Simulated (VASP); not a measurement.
Input of a VASP 6.6.1 run:

Contents of INCAR:

```
SYSTEM = BeTe
PREC = Accurate
ENCUT = 520
EDIFF = 1E-6
ISMEAR = 0
SIGMA = 0.02
LREAL = .False.
LASPH = .True.
NELM = 100
ALGO = Fast
ISIF = 2
LWAVE = .False.
LCHARG = .True.
GGA = PS
LELF = .True.
LVHAR = .True.
NBANDS = 11
ISYM = 0
```

Contents of KPOINTS:

```
Automatic mesh
0
Gamma
  9 9 8
  0 0 0
```

The input POSCAR:

```
BeTe
1.0
    3.9832742276      0.0000000000      0.0000000000
   -1.9916371138      3.4496166713      0.0000000000
    1.9916371138     -1.1498722238      3.2175354694
Be Te
1 1
Direct
    0.0000000000      0.0000000000      0.0000000000
    0.7500000000      0.2500000000      0.7500000000
```

Potentials or basis: VASP PAW PBE potentials, release 64 (Be, Te).

Command:

```bash
$ cat potpaw_PBE.64/Be/POTCAR potpaw_PBE.64/Te/POTCAR > POTCAR
$ mpirun -np 1 vasp_std > vasp.out
```

Problem. Estimate the pressure.

Solution. 0.0 GPa.

Problem. What does it give for the band gap on the k mesh?

Solution. 1.84 eV, indirect (least direct gap 3.52 eV).

Stress tensor (GPa, compression positive):
```
-0.47  0.00  0.00
 0.00 -0.47  0.00
 0.00  0.00  0.92
```

Caveat: the PAW data sets were made with another functional, which shifts forces and pressure a little; spin-orbit coupling is left out, which moves the levels of the heavy elements; an odd mesh through Γ misses points on the zone boundary, where band edges often lie.

Time and hardware: the PBEsol single point behind this (2 atoms in its input) took 63 s on one MPI rank of Intel Xeon 6975P-C (Granite Rapids). The host was shared with other jobs.
